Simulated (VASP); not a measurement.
# GaAs (P6_3mc) in VASP: further runs

The runs below take GaAs through relaxation of cell and atoms, with PBEsol, LDA.

All numbers are computed with VASP 6.6.1; they aren't measurements. Logs are shortened: lines on timing, memory, paths and dates and some standing lists are left out, and cuts for length are marked.

### 1 The crystal as given

The structure is hexagonal, space group P6_3mc (No. 186). Conventional cell: a = 3.990 Å, b = 3.990 Å, c = 6.578 Å, α = 90.00°, β = 90.00°, γ = 120.00°. Around Ga (site symmetry 3m) lie 4 As at 2.45 to 2.46 Å. As (site symmetry 3m) is surrounded by 4 Ga at 2.45 to 2.46 Å.

Measurements of this composition are mostly on another form, of space group No. 216.

### 2 Relaxation of cell and atoms, PBEsol

Contents of INCAR:

```
  PREC = Accurate
  ENCUT = 600
  EDIFF = 1E-7
  ISMEAR = 0
  SIGMA = 0.03
  LREAL = F
  LASPH = T
  NELM = 80
  ALGO = Normal
  ISIF = 3
  LWAVE = F
  LCHARG = F
  GGA = PS
  IBRION = 2
  NSW = 90
  EDIFFG = -0.005
  KPAR = 2
```

Contents of KPOINTS:

```
regular mesh
0
Gamma
  12 12 5
```

Contents of POSCAR:

```
GaAs                                    
1.0
    3.9903178779      0.0000000000      0.0000000000
   -1.9951589390      3.4557166515      0.0000000000
    0.0000000000      0.0000000000      6.5784331288
  Ga              As            
     2     2
Direct
     0.3333333300000021    0.6666666699999979    0.0000184697608710
     0.6666666699999979    0.3333333300000021    0.5000184697608711
     0.3333333300000021    0.6666666699999979    0.3739815302391313
     0.6666666699999979    0.3333333300000021    0.8739815302391313
```

Potentials or basis: VASP PAW PBE potentials, release 64 (Ga_d, As).

Command:

```bash
> cat potpaw_PBE.64/Ga_d/POTCAR potpaw_PBE.64/As/POTCAR > POTCAR
> mpirun -np 2 vasp_std > vasp.out
```

OUTCAR:

```text
PREC = Accurate
   ENCUT = 600
   EDIFF = 1E-7
   ISMEAR = 0
   LREAL = F
   LASPH = T
   NELM = 80
   ISIF = 3
   GGA = PS
   IBRION = 2
   NSW = 90
   EDIFFG = -0.005

 ion  position               nearest neighbor table
   1  0.333  0.667  0.000-   4 2.45   4 2.45   4 2.45   3 2.46
   2  0.667  0.333  0.500-   3 2.45   3 2.45   3 2.45   4 2.46
   3  0.333  0.667  0.374-   2 2.45   2 2.45   2 2.45   1 2.46
   4  0.667  0.333  0.874-   1 2.45   1 2.45   1 2.45   2 2.46

  LATTYP: Found a hexagonal cell.
 ALAT       =     3.9903178779
 C/A-ratio  =     1.6485987658

  Lattice vectors:

 A1 = (   3.9903178779,   0.0000000000,   0.0000000000)
 A2 = (  -1.9951589390,   3.4557166515,   0.0000000000)
 A3 = (   0.0000000000,   0.0000000000,   6.5784331288)

Analysis of symmetry for initial positions (statically):
=====================================================================
 Subroutine PRICEL returns:
 Original cell was already a primitive cell.

 Routine SETGRP: Setting up the symmetry group for a
 hexagonal supercell.

 Subroutine GETGRP returns: Found 12 space group operations
 (whereof  6 operations were pure point group operations)
 out of a pool of 24 trial point group operations.

The static configuration has the point symmetry C_3v.
 The point group associated with its full space group is C_6v.

Analysis of symmetry for dynamics (positions and initial velocities):
=====================================================================
 Subroutine PRICEL returns:
 Original cell was already a primitive cell.

 Routine SETGRP: Setting up the symmetry group for a
 hexagonal supercell.

 Subroutine GETGRP returns: Found 12 space group operations
 (whereof  6 operations were pure point group operations)
 out of a pool of 24 trial point group operations.

The dynamic configuration has the point symmetry C_3v.
 The point group associated with its full space group is C_6v.

 Subroutine INISYM returns: Found 12 space group operations
 (whereof  6 operations are pure point group operations),
 and found     1 'primitive' translations

----------------------------------------------------------------------------------------

                                     Primitive cell

  volume of cell :      90.7127

  direct lattice vectors                    reciprocal lattice vectors
     3.990317878  0.000000000  0.000000000     0.250606601  0.144687789  0.000000000
    -1.995158939  3.455716651  0.000000000     0.000000000  0.289375577  0.000000000
     0.000000000  0.000000000  6.578433129     0.000000000  0.000000000  0.152011882

[... 92 lines left out ...]
   NFREE  =      1    steps in history (QN), initial steepest desc. (CG)
   ISIF   =      3    stress and relaxation
   ISYM   =      2    0-nonsym 1-usesym 2-fastsym
   POTIM  = 0.5000    time-step for ionic-motion
   TEBEG  =    0.0;   TEEND  =   0.0 temperature during run
   PSTRESS=    0.0 pullay stress
   NELECT =      36.0000    total number of electrons
   NUPDOWN=      -1.0000    fix difference up-down
   EMIN   =  10.00;   EMAX   =-10.00  energy-range for DOS
   EFERMI =   0.00;   METHOD = LEGACY
   ISMEAR =     0;   SIGMA  =   0.03  broadening in eV -4-tet -1-fermi 0-gaus
   EFERMI_NEDOS =   21; number of points for ismear=-14 and -15
   IALGO  =     38    algorithm
   IMIX   =      4    mixing-type and parameters
     AMIX     =   0.40;   BMIX     =  1.00
     AMIX_MAG =   1.60;   BMIX_MAG =  1.00
  volume/ion in A,a.u.               =      22.68       153.04
  Fermi-wavevector in a.u.,A,eV,Ry     =   1.203057  2.273449 19.692349  1.447347
  Thomas-Fermi vector in A             =   2.338821
   LORBIT       =      0    0 simple, 1 ext, 2 COOP (PROOUT), +10 PAW based schemes
   GGA     = PS    functional components
   LHFCALC =     F    Hartree Fock is set to
   AEXX    =    0.0000 exact exchange contribution
   IVDW    =     0    specifies the selected vdW correction
   LEPSILON=     F    determine dielectric tensor
   LRPA    =     F    only Hartree local field effects (RPA)
 conjugate gradient relaxation of ions
 non-spin polarized calculation
 Gauss-broadening in eV      SIGMA  =   0.03
  energy-cutoff  :      600.00
  volume of cell :       90.71
 maximum number of plane-waves:      3048
 NGX is ok and might be reduce to    32
   NGX = 15   NGY = 15   NGZ = 27

 number of electron      35.9999994 magnetization

 Free energy of the ion-electron system (eV)
  ---------------------------------------------------
  ext. energy  EPLUGINS =         0.00000000
  ---------------------------------------------------
  free energy    TOTEN  =       -18.14112615 eV

  energy without entropy =      -18.14112615  energy(sigma->0) =      -18.14112615

 E-fermi :   4.0181     XC(G=0):  -9.7494

 val. band max:        3.8664023577   @ k =   0.0000   0.0000   0.0000
 cond. band min:       4.2977142558   @ k =   0.0000   0.0000   0.0000
 fundamental gap:      0.4313118980
 Fermi energy:         4.0180939141

 k-point     1 :       0.0000    0.0000    0.0000
  band No.  band energies     occupation
      1     -11.0856      2.00000
      2     -11.0058      2.00000
      3     -11.0027      2.00000
      4     -11.0027      2.00000
      5     -10.9902      2.00000
      6     -10.9902      2.00000
[... 589 lines left out ...]
     21       7.4033      0.00000
     22       8.7678      0.00000

 [... further k-points ...]

------------------------ aborting loop because EDIFF is reached ----------------------------------------

  FORCE on cell =-STRESS in cart. coord.  units (eV):
  Direction    XX          YY          ZZ          XY          YZ          ZX
  --------------------------------------------------------------------------------------
  -------------------------------------------------------------------------------------
  Total        0.0082353      0.0082353      0.0143599     -0.0000000     -0.0000000      0.0000000
  in kB        0.1454534      0.1454534      0.2536253     -0.0000000     -0.0000000      0.0000000
  external PRESSURE =       0.1815107 kB  Pullay stress =       0.0000000 kB

 VOLUME and BASIS-vectors are now :
 -----------------------------------------------------------------------------
  energy-cutoff  :      600.00
  volume of cell :       90.71
      direct lattice vectors                 reciprocal lattice vectors
     3.990317878  0.000000000  0.000000000     0.250606601  0.144687789  0.000000000
    -1.995158939  3.455716651  0.000000000     0.000000000  0.289375577  0.000000000
     0.000000000  0.000000000  6.578433129     0.000000000  0.000000000  0.152011882

 POSITION                                       TOTAL-FORCE (eV/Angst)
 -----------------------------------------------------------------------------------
     -0.00000      2.30381      0.00012        -0.000000      0.000000      0.000043
      1.99516      1.15191      3.28934         0.000000     -0.000000      0.000043
     -0.00000      2.30381      2.46021         0.000000     -0.000000     -0.000043
      1.99516      1.15191      5.74943        -0.000000      0.000000     -0.000043
 -----------------------------------------------------------------------------------
    total drift:                               -0.000009      0.000005      0.000577

  FREE ENERGIE OF THE ION-ELECTRON SYSTEM (eV)
  ---------------------------------------------------
  free  energy   TOTEN  =       -18.1411261454 eV

  energy  without entropy=      -18.1411261454  energy(sigma->0) =      -18.14112615

 reached required accuracy - stopping structural energy minimisation
```

It took 27 s on 2 MPI ranks of Intel Xeon 6975P-C (Granite Rapids), shared host; peak memory 0.29 GiB.

What came out:

```yaml
Free_energy: -18.1411 eV
Pressure_after_relaxing: 0.0 GPa
Band_gap_on_the_k_mesh: 0.43 eV, direct
```

Final structure:
```xyz
4
Lattice="3.9903 0.0000 0.0000 -1.9952 3.4557 0.0000 0.0000 0.0000 6.5784" Properties=species:S:1:pos:R:3 pbc="T T T"
Ga    0.0000    2.3038    0.0001
Ga    1.9952    1.1519    3.2893
As    0.0000    2.3038    2.4602
As    1.9952    1.1519    5.7494
```

Caveat: the relaxation stopped at its first step, so nothing moved; the PAW data sets were made with another functional, which shifts forces and pressure a little; an odd mesh through Γ misses points on the zone boundary, where band edges often lie.

### 3 Relaxation of cell and atoms, LDA

This run uses another cell than the first one, of 22.74 Å³/atom, 1.003 times its volume.

Contents of INCAR:

```
PREC = Accurate ; ENCUT = 600
EDIFF = 1E-6 ; ISMEAR = 0
SIGMA = 0.03 ; LREAL = F
LASPH = T ; NELM = 80
ALGO = Normal ; ISIF = 3
LWAVE = F ; LCHARG = F
GGA = CA ; IBRION = 2
NSW = 90 ; EDIFFG = -0.01
KPAR = 2
```

KPOINTS is that of step 2.

Contents of POSCAR:

```
GaAs
1.0
    3.9935904432      0.0000000000      0.0000000000
   -1.9967952216      3.4585507761      0.0000000000
    0.0000000000      0.0000000000      6.5861091900
Ga As
2 2
Direct
    0.3333333300      0.6666666700      0.9999841000
    0.6666666700      0.3333333300      0.4999841000
    0.3333333300      0.6666666700      0.3740159000
    0.6666666700      0.3333333300      0.8740159000
```

Potentials or basis: VASP PAW LDA potentials, release 64 (Ga_d, As).

Command:

```bash
> cat potpaw_LDA.64/Ga_d/POTCAR potpaw_LDA.64/As/POTCAR > POTCAR
> mpirun -np 2 vasp_std > vasp.out
```

OUTCAR:

```text
PREC = Accurate
   ENCUT = 600
   EDIFF = 1E-6
   ISMEAR = 0
   LREAL = F
   LASPH = T
   NELM = 80
   ISIF = 3
   GGA = CA
   IBRION = 2
   NSW = 90
   EDIFFG = -0.01

 ion  position               nearest neighbor table
   1  0.333  0.667  1.000-   4 2.45   4 2.45   4 2.45   3 2.46
   2  0.667  0.333  0.500-   3 2.45   3 2.45   3 2.45   4 2.46
   3  0.333  0.667  0.374-   2 2.45   2 2.45   2 2.45   1 2.46
   4  0.667  0.333  0.874-   1 2.45   1 2.45   1 2.45   2 2.46

  LATTYP: Found a hexagonal cell.
 ALAT       =     3.9935904432
 C/A-ratio  =     1.6491699096

  Lattice vectors:

 A1 = (   3.9935904432,   0.0000000000,   0.0000000000)
 A2 = (  -1.9967952216,   3.4585507761,   0.0000000000)
 A3 = (   0.0000000000,   0.0000000000,   6.5861091900)

[... 184 lines left out ...]

 E-fermi :   3.9716     XC(G=0):  -9.8782

 val. band max:        3.8328679555   @ k =   0.0000   0.0000   0.0000
 cond. band min:       4.1208498882   @ k =   0.0000   0.0000   0.0000
 fundamental gap:      0.2879819327
 Fermi energy:         3.9716494895

 k-point     1 :       0.0000    0.0000    0.0000
  band No.  band energies     occupation
      1     -11.2597      2.00000
      2     -11.1857      2.00000
      3     -11.1827      2.00000
      4     -11.1827      2.00000
      5     -11.1707      2.00000
      6     -11.1707      2.00000
[... 666 lines left out ...]
--------------------------------------- Ionic step        3  -------------------------------------------

 number of electron      36.0000001 magnetization

 Free energy of the ion-electron system (eV)
  ---------------------------------------------------
  ext. energy  EPLUGINS =         0.00000000
  ---------------------------------------------------
  free energy    TOTEN  =       -19.23922661 eV

  energy without entropy =      -19.23922661  energy(sigma->0) =      -19.23922661

 E-fermi :   4.2686     XC(G=0): -10.0125

 val. band max:        4.1295151402   @ k =   0.0000   0.0000   0.0000
 cond. band min:       4.6460122407   @ k =   0.0000   0.0000   0.0000
 fundamental gap:      0.5164971005
 Fermi energy:         4.2686161865

 k-point     1 :       0.0000    0.0000    0.0000
  band No.  band energies     occupation
      1     -11.0348      2.00000
      2     -10.9506      2.00000
      3     -10.9473      2.00000
      4     -10.9473      2.00000
      5     -10.9339      2.00000
      6     -10.9339      2.00000
[... 622 lines left out ...]
  FREE ENERGIE OF THE ION-ELECTRON SYSTEM (eV)
  ---------------------------------------------------
  free  energy   TOTEN  =       -19.2392266057 eV

  energy  without entropy=      -19.2392266057  energy(sigma->0) =      -19.23922661

 reached required accuracy - stopping structural energy minimisation
```

CONTCAR:

```text
GaAs
   1.00000000000000
     3.9536176278308583    0.0000000000000000    0.0000000000000000
    -1.9768088139154292    3.4239333025301977   -0.0000000000000000
     0.0000000000000000    0.0000000000000000    6.5190766926449664
  Ga              As
     2     2
Direct
     0.3333333300000021    0.6666666699999979    0.9999832542000122
     0.6666666699999979    0.3333333300000021    0.4999832542000122
     0.3333333300000021    0.6666666699999979    0.3740167457999901
     0.6666666699999979    0.3333333300000021    0.8740167457999901

  0.00000000E+00  0.00000000E+00  0.00000000E+00
  0.00000000E+00  0.00000000E+00  0.00000000E+00
  0.00000000E+00  0.00000000E+00  0.00000000E+00
  0.00000000E+00  0.00000000E+00  0.00000000E+00
```

Wall time 1.8 min (2 MPI ranks of Intel Xeon Platinum 8175M at 2.50GHz (Skylake/Cascade Lake), shared host); peak memory 0.27 GiB.

What came out:

```
Free energy                            : -19.2392 eV
Relaxed volume                         : 22.06 Å³/atom
Relaxed cell                           : a = 3.954 Å, b = 3.954 Å, c = 6.519 Å, α = 90.00°, β = 90.00°, γ = 120.00°
Space group after relaxing (to 0.05 Å) : P6_3mc (No. 186)
Energy gained by relaxing              : 4.6 meV/atom
Ionic steps                            : 3
Pressure after relaxing                : 0.0 GPa
Largest force after relaxing           : 0.009 eV/Å
Band gap on the k mesh                 : 0.52 eV, direct
```

Forces on the atoms (eV/Å):
```
Ga   0.000  0.000  0.009
Ga   0.000  0.000  0.009
As   0.000  0.000 -0.009
As   0.000  0.000 -0.009
```

Step by step:
| step | energy change (eV) | largest force (eV/Å) | pressure (GPa) | volume (Å³) |
| --- | --- | --- | --- | --- |
| 1 | 0.0000 | 0.0002 | -2.09 | 90.97 |
| 2 | -0.0148 | 0.0132 | 0.98 | 87.11 |
| 3 | -0.0183 | 0.0088 | -0.03 | 88.25 |

Final structure:
```yaml
crystal:
  lattice:
    - [3.95362, 0.00000, 0.00000]
    - [-1.97681, 3.42393, 0.00000]
    - [0.00000, 0.00000, 6.51908]
  atoms:
    - { symbol: Ga, position: [0.33333, 0.66667, 0.99998] }
    - { symbol: Ga, position: [0.66667, 0.33333, 0.49998] }
    - { symbol: As, position: [0.33333, 0.66667, 0.37402] }
    - { symbol: As, position: [0.66667, 0.33333, 0.87402] }
```

Caveat: an odd mesh through Γ misses points on the zone boundary, where band edges often lie.

(Part 1 of 2 ends here.)
